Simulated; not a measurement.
Set up this calculation, as the native input.

```
Task                : relaxation of cell and atoms
Functional          : RPBE
Dispersion          : D4
Potentials or basis : built-in PAW
Cutoff              : 420 eV (not typed: the program's choice for these potentials)
k mesh              : 8 × 8 × 8
Occupations         : fermi-dirac, width 0.05 eV
Spin                : no spin polarisation
```

MgSe:

```
CELL_PARAMETERS angstrom
0.00000 2.72550 2.72550
2.72550 0.00000 2.72550
2.72550 2.72550 0.00000
ATOMIC_POSITIONS crystal
Se 0.50000 0.50000 0.50000
Mg 0.00000 0.00000 0.00000
```

One way to write it, as run:

input.yaml

```yaml
crystal:
  lattice:
    - [0.0, 2.7255, 2.7255]
    - [2.7255, 0.0, 2.7255]
    - [2.7255, 2.7255, 0.0]
  atoms:
    - { symbol: Se, position: [0.5, 0.5, 0.5] }
    - { symbol: Mg, position: [0.0, 0.0, 0.0] }
hamiltonian:
  xc: rpbe
  pseudopotentials: { kind: paw }
  dispersion: d4
kpoints:
  mp_grid: { grid: [8, 8, 8] }
scf:
  occupations: { method: fermi_dirac, width: 0.05 }
output:
  forces: true
  stress: true
  eigenvalues: true
relax:
  f_tol: 0.01
  max_steps: 40
  cell: { stress_tol: 0.05 }
```

Potentials or basis: built-in PAW.

Launch:

```console
$ dft run input.yaml --threads 2 --pin off --max-ram 5632MiB --backend cpu --events-out ev --progress --plain --runs-dir out
```

It gave:

| Item | Value |
| --- | --- |
| Relaxed volume | 19.87 Å³/atom |
| Relaxed cell | a = 3.830 Å, b = 3.830 Å, c = 3.830 Å, α = 60.00°, β = 60.00°, γ = 60.00° |
| Space group after relaxing (to 0.05 Å) | Fm-3m (No. 225) |
| Energy gained by relaxing | 1.5 meV/atom |
| Ionic steps | 4 |
| Pressure after relaxing | 0.0 GPa |
| Band gap on the k mesh | 1.99 eV, indirect (least direct gap 2.89 eV) |

Caveat: the plane-wave basis is chosen anew once the cell has moved, so the energies of steps on either side of that aren't comparable; the PAW data sets come from PBE, with cores solved anew for the run's functional, which leaves a small shift of forces and pressure.

Run time: 1.2 s on 2 threads of AMD EPYC 9R45 96-Core Processor (Zen 5) (shared host), peak memory 0.39 GiB.
